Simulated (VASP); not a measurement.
# TaP (I4_1/amd) in VASP: settings compared, part 2 of 2

VASP 6.6.1.

**3. Single point, RPBE**

run.py

```python
from ase.calculators.vasp import Vasp
from ase.dft.bandgap import bandgap
from ase.spacegroup import crystal

atoms = crystal(
    ['Ta', 'P'],
    basis=[[0.0, 0.5, 0.25], [0.5, 0.0, 0.25]],
    spacegroup=141,
    setting=1,
    cellpar=[3.33, 3.33, 11.39, 90.0, 90.0, 90.0],
    primitive_cell=True,
)
calc = Vasp(
    directory='calc',
    xc='rpbe',
    pp='PBE',
    setups='gw',
    prec='Accurate',
    encut=550,
    ediff=1e-07,
    ismear=0,
    sigma=0.1,
    lreal=False,
    lasph=True,
    nelm=80,
    algo='Normal',
    isif=2,
    lwave=False,
    lcharg=False,
    kpts=[11, 11, 11],
    gamma=True,
    nbands=26,
)
atoms.calc = calc

print('energy (eV):', atoms.get_potential_energy())
print('free energy (eV):', atoms.get_potential_energy(force_consistent=True))
print('forces (eV/A):')
print(atoms.get_forces())
print('stress (eV/A^3, Voigt):', atoms.get_stress())
print('Fermi level (eV):', calc.get_fermi_level())
gap, top, bottom = bandgap(calc)
print('band gap (eV):', gap, 'from (spin, k, band)', top, 'to', bottom)
```

Potentials or basis: VASP PAW PBE potentials, release 64 (Ta_sv_GW, P_GW).

Launch:

```
$ python run.py
```

It took 5.6 min on 1 thread of Intel Xeon Platinum 8488C (Sapphire Rapids), shared host; peak memory 0.48 GiB.

It converged, with:

```yaml
Free_energy: -37.6612 eV
Pressure: 21.4 GPa
Band_gap_on_the_k_mesh: none (metal or under the smearing width)
```

Stress tensor (GPa, compression positive):
```
 37.10   0.00   0.00
  0.00  37.10   0.00
  0.00   0.00 -10.11
```

Levels at points of the mesh, in eV from the Fermi level:
```
           k point  band 14  band 15  band 16  band 17  band 18  band 19  band 20  band 21  band 22  band 23
(0.00, 0.00, 0.00)    -1.97    -1.22    -1.22    -1.04    -1.04    -0.54    -0.01     0.87     1.32     1.32
```

Caveat: so large a pressure means that the cell lies far from this level's equilibrium, or that cutoff or potentials fall short; the potentials were made for another functional, which shifts forces and pressure. Spin-orbit coupling is left out, which matters for the levels of Ta.

**4. Electron localisation function, PBEsol+D3(BJ)**

INCAR

```
  ALGO = Fast
  EDIFF = 1E-6
  ENCUT = 520
  GGA = PS
  ISIF = 2
  ISMEAR = -1
  IVDW = 12
  LASPH = True
  LCHARG = True
  LELF = True
  LREAL = False
  LWAVE = False
  NELM = 80
  PREC = Accurate
  SIGMA = 0.1
```

KPOINTS

```
k-points
0
Gamma
  11 11 11
```

POSCAR

```
TaP
1.0
   -1.6650000000      1.6650000000      5.6950000000
    1.6650000000     -1.6650000000      5.6950000000
    1.6650000000      1.6650000000     -5.6950000000
Ta P
2 2
Direct
    0.7500000000      0.2500000000      0.5000000000
    0.0000000000      0.0000000000      0.0000000000
    0.2500000000      0.7500000000      0.5000000000
    0.5000000000      0.5000000000      0.0000000000
```

Potentials or basis: VASP PAW PBE potentials, release 64 (Ta_pv, P).

Launch:

```
$ cat potpaw_PBE.64/Ta_pv/POTCAR potpaw_PBE.64/P/POTCAR > POTCAR
$ mpirun -np 1 vasp_std > vasp.out
```

OUTCAR:

```text
EDIFF = 1E-6
   ENCUT = 520
   GGA = PS
   ISIF = 2
   ISMEAR = -1
   IVDW = 12
   LASPH = True
   LREAL = False
   NELM = 80
   PREC = Accurate
 IVDW          = 12

 ion  position               nearest neighbor table
   1  0.750  0.250  0.500-   3 2.35   3 2.35   3 2.35   3 2.35   2 3.30   2 3.30   2 3.30   2 3.30

   2  0.000  0.000  0.000-   4 2.35   4 2.35   4 2.35   4 2.35   1 3.30   1 3.30   1 3.30   1 3.30

   3  0.250  0.750  0.500-   1 2.35   1 2.35   1 2.35   1 2.35
[... 760 lines left out ...]

  FORCE on cell =-STRESS in cart. coord.  units (eV):
  Direction    XX          YY          ZZ          XY          YZ          ZX
  --------------------------------------------------------------------------------------
  -------------------------------------------------------------------------------------
  Total       8.47394     8.47394    -8.63288     0.00000    -0.00000    -0.00000
  in kB     214.98787   214.98787  -219.02008     0.00000    -0.00000    -0.00000
  external pressure =       70.32 kB  Pullay stress =        0.00 kB

 VOLUME and BASIS-vectors are now :
 -----------------------------------------------------------------------------
  energy-cutoff  :      520.00
  volume of cell :       63.15
      direct lattice vectors                 reciprocal lattice vectors
    -1.665000000  1.665000000  5.695000000     0.000000000  0.300300300  0.087796313
     1.665000000 -1.665000000  5.695000000     0.300300300  0.000000000  0.087796313
     1.665000000  1.665000000 -5.695000000     0.300300300  0.300300300  0.000000000

 POSITION                                       TOTAL-FORCE (eV/Angst)
 -----------------------------------------------------------------------------------
      0.00000      1.66500      2.84750         0.000000     -0.000000     -0.000000
      0.00000      0.00000      0.00000         0.000000      0.000000      0.000000
      1.66500      0.00000      2.84750         0.000000     -0.000000     -0.000000
      0.00000      0.00000      5.69500        -0.000000      0.000000     -0.000000
 -----------------------------------------------------------------------------------
    total drift:                                0.000000     -0.000000      0.000000

  FREE ENERGIE OF THE ION-ELECTRON SYSTEM (eV)
  ---------------------------------------------------
  free  energy   TOTEN  =       -39.5381581626 eV

  energy  without entropy=      -39.4657069954  energy(sigma->0) =      -39.50193258
```

stdout:

```text
POSCAR found type information on POSCAR TaP
 POSCAR found :  2 types and       4 ions
 scaLAPACK will be used
 -----------------------------------------------------------------------------
|                                                                             |
[... 28 lines left out ...]
|     molecular-dynamics runs (even for insulators or semiconductors),        |
|     since the presence of unoccupied bands improves wavefunction            |
|     prediction and helps to suppress 'band-crossings'.                      |
|                                                                             |
 -----------------------------------------------------------------------------
```

Wall time 7.4 min (1 thread of Intel Xeon Platinum 8488C (Sapphire Rapids), shared host); peak memory 0.43 GiB.

What came out:

```yaml
Free_energy: -39.5382 eV
Pressure: 7.0 GPa
Band_gap_on_the_k_mesh: none (metal or under the smearing width)
Dispersion_energy_per_atom: -0.579 eV
```

Levels at points of the mesh, in eV from the Fermi level:
```
           k point  band 13  band 14  band 15  band 16  band 17  band 18  band 19  band 20
(0.00, 0.00, 0.00)    -1.18    -1.18    -1.01    -1.01    -0.54     0.00     0.89     1.32
```

Caveat: the PAW data sets were made with another functional, which shifts forces and pressure a little; pairwise dispersion overbinds metals, which lowers pressure and volume. The run has no spin-orbit coupling, so splittings on Ta are missing.
